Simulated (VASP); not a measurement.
# AlAs (F-43m) in VASP: further runs, part 2 of 2

VASP 6.6.1. The steps go on from the part before.

### Step 3. Dielectric tensor, PBE

The input, INCAR:

```
SYSTEM = AlAs
  ALGO = Normal
  EDIFF = 1E-8
  ENCUT = 350
  GGA = PE
  ISIF = 2
  ISMEAR = 0
  LASPH = .TRUE.
  LCHARG = .FALSE.
  LEPSILON = .TRUE.
  LREAL = .FALSE.
  LWAVE = .FALSE.
  NELM = 100
  PREC = Accurate
  SIGMA = 0.01
```

The input, KPOINTS:

```
k-points
0
G
  7 7 7
  0 0 0
```

The input, POSCAR:

```
AlAs
1.0
    0.0000000000      2.8304000000      2.8304000000
    2.8304000000      0.0000000000      2.8304000000
    2.8304000000      2.8304000000      0.0000000000
As Al
1 1
Direct
    0.7500000000      0.7500000000      0.7500000000
    0.0000000000      0.0000000000      0.0000000000
```

Potentials or basis: VASP PAW PBE potentials, release 64 (As, Al).

Command:

```sh
$ cat potpaw_PBE.64/As/POTCAR potpaw_PBE.64/Al/POTCAR > POTCAR
$ mpirun -np 1 vasp_std > vasp.out
```

OUTCAR:

```text
SYSTEM = AlAs
   EDIFF = 1E-8
   ENCUT = 350
   GGA = PE
   ISIF = 2
   ISMEAR = 0
   LASPH = .TRUE.
   LEPSILON = .TRUE.
   LREAL = .FALSE.
   NELM = 100
   PREC = Accurate

 Found     20 irreducible k-points:

 Following reciprocal coordinates:
            Coordinates               Weight
  0.000000  0.000000  0.000000      1.000000
  0.142857  0.000000  0.000000      8.000000
  0.285714  0.000000  0.000000      8.000000
  0.428571  0.000000  0.000000      8.000000
  0.142857  0.142857  0.000000      6.000000
  0.285714  0.142857  0.000000     24.000000
   k-points           NKPTS =     20   k-points in BZ     NKDIM =     20   number of bands    NBANDS=      8
   number of dos      NEDOS =    301   number of ions     NIONS =      2
   total plane-waves  NPLWV =  13824
   dimension x,y,z NGX =    24 NGY =   24 NGZ =   24
   dimension x,y,z NGXF=    48 NGYF=   48 NGZF=   48
   ions per type =               1   1
   NGX,Y,Z   is equivalent  to a cutoff of   9.97,  9.97,  9.97 a.u.
   NGXF,Y,Z  is equivalent  to a cutoff of  19.94, 19.94, 19.94 a.u.
 SYSTEM =  AlAs
   PREC   = accura    normal or accurate (medium, high low for compatibility)
   ISTART =      0    job   : 0-new  1-cont  2-samecut
   ICHARG =      2    charge: 1-file 2-atom 10-const
   ISPIN  =      1    spin polarized calculation?
   LNONCOLLINEAR =      F non collinear calculations
   LSORBIT =      F    spin-orbit coupling
   LASPH  =      T    aspherical Exc in radial PAW
   ENCUT  =  350.0 eV  25.72 Ry    5.07 a.u.   6.11  6.11  6.11*2*pi/ulx,y,z
   NELM   =    100;   NELMIN=  2; NELMDL= -5     # of ELM steps
   EDIFF  = 0.1E-07   stopping-criterion for ELM
   LREAL  =      F    real-space projection
   EDIFFG = 0.1E-06   stopping-criterion for IOM
   NSW    =      0    number of steps for IOM
   IBRION =     -1    ionic relax: 0-MD 1-quasi-New 2-CG
   NFREE  =      0    steps in history (QN), initial steepest desc. (CG)
   ISIF   =      2    stress and relaxation
   ISYM   =      2    0-nonsym 1-usesym 2-fastsym
   POTIM  = 0.5000    time-step for ionic-motion
   TEBEG  =    0.0;   TEEND  =   0.0 temperature during run
   PSTRESS=    0.0 pullay stress
   NELECT =       8.0000    total number of electrons
   NUPDOWN=      -1.0000    fix difference up-down
   EMIN   =  10.00;   EMAX   =-10.00  energy-range for DOS
   EFERMI =   0.00;   METHOD = LEGACY
   ISMEAR =     0;   SIGMA  =   0.01  broadening in eV -4-tet -1-fermi 0-gaus
   EFERMI_NEDOS =   21; number of points for ismear=-14 and -15
   IALGO  =     38    algorithm
   IMIX   =      4    mixing-type and parameters
     AMIX     =   0.40;   BMIX     =  1.00
     AMIX_MAG =   1.60;   BMIX_MAG =  1.00
  volume/ion in A,a.u.               =      22.67       153.02
  Fermi-wavevector in a.u.,A,eV,Ry     =   0.918150  1.735052 11.469706  0.843000
  Thomas-Fermi vector in A             =   2.043199
   LORBIT       =      0    0 simple, 1 ext, 2 COOP (PROOUT), +10 PAW based schemes
   GGA     = PE    functional components
   LHFCALC =     F    Hartree Fock is set to
   AEXX    =    0.0000 exact exchange contribution
   IVDW    =     0    specifies the selected vdW correction
   LEPSILON=     T    determine dielectric tensor
   LRPA    =     F    only Hartree local field effects (RPA)
 non-spin polarized calculation
 Gauss-broadening in eV      SIGMA  =   0.01
  energy-cutoff  :      350.00
[... 80 lines left out ...]

 [... further k-points ...]

  FORCE on cell =-STRESS in cart. coord.  units (eV):
  Direction    XX          YY          ZZ          XY          YZ          ZX
  --------------------------------------------------------------------------------------
  -------------------------------------------------------------------------------------
  Total        0.7781982      0.7781982      0.7781982      0.0000000     -0.0000000      0.0000000
  in kB       27.4933316     27.4933316     27.4933316      0.0000000     -0.0000000      0.0000000
  external PRESSURE =      27.4933316 kB  Pullay stress =       0.0000000 kB

 VOLUME and BASIS-vectors are now :
 -----------------------------------------------------------------------------
  energy-cutoff  :      350.00
  volume of cell :       45.35
      direct lattice vectors                 reciprocal lattice vectors
     0.000000000  2.830400000  2.830400000    -0.176653477  0.176653477  0.176653477
     2.830400000  0.000000000  2.830400000     0.176653477 -0.176653477  0.176653477
     2.830400000  2.830400000  0.000000000     0.176653477  0.176653477 -0.176653477

 POSITION                                       TOTAL-FORCE (eV/Angst)
 -----------------------------------------------------------------------------------
      4.24560      4.24560      4.24560        -0.000000     -0.000000     -0.000000
      0.00000      0.00000      0.00000         0.000000      0.000000      0.000000
 -----------------------------------------------------------------------------------
    total drift:                                0.000002      0.000002      0.000002

  FREE ENERGIE OF THE ION-ELECTRON SYSTEM (eV)
  ---------------------------------------------------
  free  energy   TOTEN  =        -9.3690848786 eV

  energy  without entropy=       -9.3690848786  energy(sigma->0) =       -9.36908488

 HEAD OF MICROSCOPIC STATIC DIELECTRIC TENSOR (INDEPENDENT PARTICLE, excluding Hartree and local field effects)
 ------------------------------------------------------
          10.735529    -0.000000    -0.000000
           0.000000    10.735529     0.000000
          -0.000000     0.000000    10.735529
 ------------------------------------------------------

 Free energy of the ion-electron system (eV)
  ---------------------------------------------------
  ---------------------------------------------------
  free energy    TOTEN  =        -1.26665119 eV

  energy without entropy =       -1.26665119

------------------------ aborting loop because EDIFF is reached ----------------------------------------

--------------------------------------- Ionic step        2  -------------------------------------------

------------------------ aborting loop because EDIFF is reached ----------------------------------------

--------------------------------------- Ionic step        3  -------------------------------------------

 Free energy of the ion-electron system (eV)
  ---------------------------------------------------
  ---------------------------------------------------
  free energy    TOTEN  =        -1.26665184 eV

  energy without entropy =       -1.26665184

------------------------ aborting loop because EDIFF is reached ----------------------------------------

 PIEZOELECTRIC TENSOR FIELD DIRECTION 3  (e Angst)
 -----------------------------------------------------------------------------
    -0.00029  1.90661  0.00000           (  0.00000 -0.04806  0.00000)
     1.90661 -0.00029  0.00000           ( -0.04806  0.00000  0.00000)
     0.00000  0.00000 -0.00088           (  0.00000  0.00000  0.00000)

 PIEZOELECTRIC TENSOR FIELD DIRECTION 3  (C/m^2)
 -----------------------------------------------------------------------------
    -0.00010  0.67360  0.00000
     0.67360 -0.00010  0.00000
     0.00000  0.00000 -0.00031

 MACROSCOPIC STATIC DIELECTRIC TENSOR (including local field effects in DFT)
 ------------------------------------------------------
          10.181094    -0.000000     0.000000
           0.000000    10.181094     0.000000
          -0.000000     0.000000    10.181094
 ------------------------------------------------------

 PIEZOELECTRIC TENSOR (including local field effects)  for field in x, y, z        (e  Angst)
          XX          YY          ZZ          XY          YZ          ZX
  --------------------------------------------------------------------------------
  x     0.00000    -0.00000    -0.00000     0.00000     1.91334     0.00000
  y     0.00000    -0.00000     0.00000     0.00000     0.00000     1.91334
  z     0.00000     0.00000     0.00000     1.91334     0.00000     0.00000

 PIEZOELECTRIC TENSOR (including local field effects)  for field in x, y, z        (C/m^2)
          XX          YY          ZZ          XY          YZ          ZX
  --------------------------------------------------------------------------------
  x     0.00000    -0.00000    -0.00000     0.00000     0.67597     0.00000
  y     0.00000    -0.00000     0.00000     0.00000     0.00000     0.67597
  z     0.00000     0.00000     0.00000     0.67597     0.00000     0.00000

 BORN EFFECTIVE CHARGES (including local field effects) (in |e|, cummulative output)
 ---------------------------------------------------------------------------------
 ion    1
    1    -2.17497     0.00000    -0.00000
    2    -0.00000    -2.17497     0.00000
    3     0.00000    -0.00000    -2.17497
 ion    2
    1     2.17497    -0.00000     0.00000
    2     0.00000     2.17497    -0.00000
    3    -0.00000     0.00000     2.17497
```

OSZICAR:

```text
N       E                     dE             d eps       ncg     rms          rms(c)
DAV:   1     0.844229731273E+01    0.84423E+01   -0.25639E+03   320   0.534E+02
[... 13 lines left out ...]
RMM:   6    -0.126545386700E+01   -0.56800E-03   -0.56384E-05  1738   0.478E-02    0.149E-02
RMM:   7    -0.126657198715E+01   -0.11181E-02   -0.23791E-05  1676   0.359E-02    0.174E-03
RMM:   8    -0.126666151886E+01   -0.89532E-04   -0.10375E-06  1797   0.482E-03    0.508E-04
RMM:   9    -0.126665354761E+01    0.79713E-05   -0.24157E-10  1750   0.186E-03    0.150E-04
RMM:  10    -0.126665333487E+01    0.21274E-06    0.14227E-07  1777   0.511E-04    0.562E-05
RMM:  11    -0.126665132515E+01    0.20097E-05   -0.49352E-08  1497   0.107E-04    0.123E-05
RMM:  12    -0.126665184308E+01   -0.51792E-06    0.23845E-09   869   0.427E-05    0.208E-06
```

stdout:

```text
POSCAR found type information on POSCAR AsAl
 POSCAR found :  2 types and       2 ions
 scaLAPACK will be used
 LDA part: xc-table for (Slater+PW92), standard interpolation
 POSCAR, INCAR and KPOINTS ok, starting setup
 FFT: planning ... GRIDC
 FFT: planning ... GRID_SOFT
 FFT: planning ... GRID
 WAVECAR not read
 entering main loop
 Linear response reoptimize wavefunctions to high precision
 Linear response G [H, r] |phi>, progress :
  Direction:   1
 Linear response G [H, r] |phi>, progress :
  Direction:   2
 Linear response G [H, r] |phi>, progress :
  Direction:   3
 Linear response to external field (no local field effect), progress :
  Direction:   1
 dielectric tensor                  component  1 :    12.954     6.674     1.429
 Linear response to external field (no local field effect), progress :
  Direction:   2
 dielectric tensor                  component  2 :     6.674    13.166    -1.577
 Linear response to external field (no local field effect), progress :
  Direction:   3
 dielectric tensor                  component  3 :     1.431    -1.577     6.086
 Linear response to external field, progress :
  Direction:   1
 dielectric tensor                  component  1 :    10.181     3.231     1.437
 Linear response to external field, progress :
  Direction:   2
 dielectric tensor                  component  2 :     3.195    10.181     1.281
 Linear response to external field, progress :
  Direction:   3
 dielectric tensor                  component  3 :     2.405     2.262    10.181
 Born effective charges drift removed
```

Wall time 27 s (1 thread of Intel Xeon 6975P-C (Granite Rapids), shared host); peak memory 0.16 GiB.

These settings aren't checked as converged: the numbers below hold their error.

Results:

- Band gap on the k mesh: 1.54 eV, indirect (least direct gap 2.06 eV)
- Electronic dielectric tensor (diagonal): 10.18
- Born charges (mean of the diagonal): As -2.17; Al +2.17 e

Caveat: an odd mesh through Γ misses points on the zone boundary, where band edges often lie.
